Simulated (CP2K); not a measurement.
# Cu3AsSe4 under changes of volume

One of the cells (21.346 Å³/atom); the others are scaled copies at fixed shape and fractional positions:

```xyz
8
Lattice="6.7809 0.0000 0.0000 2.2228 6.4062 0.0000 -4.5019 -3.2031 3.9311" Properties=species:S:1:pos:R:3 pbc="T T T"
Se    3.3418    2.3777    1.9360
Se    4.5395    5.6060    0.0000
Se   -1.1601   -0.8254    1.9951
Se    6.7843    2.4510    0.0000
As    0.0000    0.0000    0.0000
Cu    4.5019    3.2031    0.0000
Cu    3.3904    0.0000    1.9656
Cu    1.1114    3.2031    1.9656
```

The cell comes from a database or a generator and needn't be the stable form of this composition.

- Program: CP2K 2026.2
- Functional: PBEsol
- Potentials or basis: POTENTIAL_UZH Se GTH-PBE-q6, As GTH-PBE-q5, Cu GTH-PBE-q11; TZVP-MOLOPT-PBE-GTH basis
- Density cutoff: 6123 eV
- k mesh: 7 × 7 × 7
- Occupations: fermi-dirac, width 0.05 eV
- Spin: no spin polarisation

```csv
volume (Å³/atom),energy over the lowest point (meV/atom),pressure (GPa),largest force (eV/Å)
20.065,25.36,6.0,0.475
20.492,12.21,4.0,0.461
20.919,3.93,2.3,0.447
21.346,0.02,0.8,0.432
21.773,0.00,-0.6,0.416
22.200,?,?,?
22.627,10.05,-3.0,0.380
```

Task: What does the run at 22.200 Å³/atom give?

Result: Energy over the lowest point 3.47 meV/atom; pressure -1.9 GPa; largest force 0.399 eV/Å.

Worked out: A Birch-Murnaghan fit of order 3 (a polynomial in V^(-2/3)) to the other rows has its minimum at 21.56 Å³/atom with B0 = V·E''(V) = 70 GPa and B' = 4.6 at fixed shape and positions, which overstates the stiffness. It gives 3.47 meV/atom at 22.200 Å³/atom, against the run's 3.47, and -dE/dV = -1.9 GPa, against -1.9.

Energies are extrapolated to zero smearing.

Caveats: the potentials were made for another functional, which shifts forces and pressure; the basis of atomic orbitals isn't converged, which shifts pressures, moduli and gaps; the run has no spin polarisation.

Cost: 7 timed runs behind this (PBEsol single point; inputs of 8 atoms) needed 52 s to 1.9 min of wall time each (median 93 s), on 3 MPI ranks of Arm Neoverse V2. Launch command: `OMP_NUM_THREADS=1 mpirun -n 3 cp2k.psmp -i cu3asse4_eos.inp -o cu3asse4_eos.out`. The hosts were shared with other jobs, which can slow a run.
